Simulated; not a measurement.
## LuHg: one input, then a changed one

The cell is COD entry 1523433, as deposited and not checked against the literature; nothing was relaxed.

First run: DFT, PBE, PAW with the program's default frozen-core files, fully relativistic files with spin-orbit coupling.

Command: `dft run input.yaml --threads 1 --pin off --max-ram 2048MiB --backend cpu --events-out ev --progress --plain --runs-dir out` The run took 86 s on 1 thread of Intel(R) Xeon(R) Platinum 8259CL CPU @ 2.50GHz (Skylake/Cascade Lake), on a shared host, peak memory 0.84 GiB.

```yaml
crystal:
  lattice:
    - [3.607, 0.0, 0.0]
    - [0.0, 3.607, 0.0]
    - [0.0, 0.0, 3.607]
  atoms:
    - { symbol: Lu, position: [0.5, 0.5, 0.5] }
    - { symbol: Hg, position: [0.0, 0.0, 0.0] }
kpoints:
  mp_grid: { grid: [10, 10, 10] }
  band_path:
    path:
      - [0.0, 0.0, 0.0]
      - [0.0, 0.5, 0.0]
      - [0.5, 0.5, 0.0]
      - [0.0, 0.0, 0.0]
      - [0.5, 0.5, 0.5]
      - [0.0, 0.5, 0.0]
      - [0.5, 0.5, 0.5]
      - [0.5, 0.5, 0.0]
    npoints: 5
scf:
  occupations: { method: fermi_dirac, width: 0.05 }
hamiltonian:
  xc: pbe
  pseudopotentials: { kind: paw_fr }
output:
  forces: true
  stress: true
  eigenvalues: true
  efg: { contact_densities: true }
  write_density: true
  write_potential: true
  elf: true
  volumetric_format: npy
magnetization:
  noncollinear: true
  spin_orbit: true
```

Result: converged; pressure 2.02 GPa; 10 SCF iterations.

The input is then changed:

```diff
@@ -8,5 +8,5 @@
     - { symbol: Hg, position: [0.0, 0.0, 0.0] }
 kpoints:
-  mp_grid: { grid: [10, 10, 10] }
+  mp_grid: { grid: [8, 8, 8] }
   band_path:
     path:
@@ -22,4 +22,5 @@
 scf:
   occupations: { method: fermi_dirac, width: 0.05 }
+  eigensolver: { kind: davidson }
 hamiltonian:
   xc: pbe
@@ -37,3 +38,5 @@
   noncollinear: true
   spin_orbit: true
+basis:
+  precision: f64
```

What does the second run give?

It converged; energy at zero smearing +4.7 meV/atom from the first run; pressure 1.95 GPa; 10 SCF iterations.
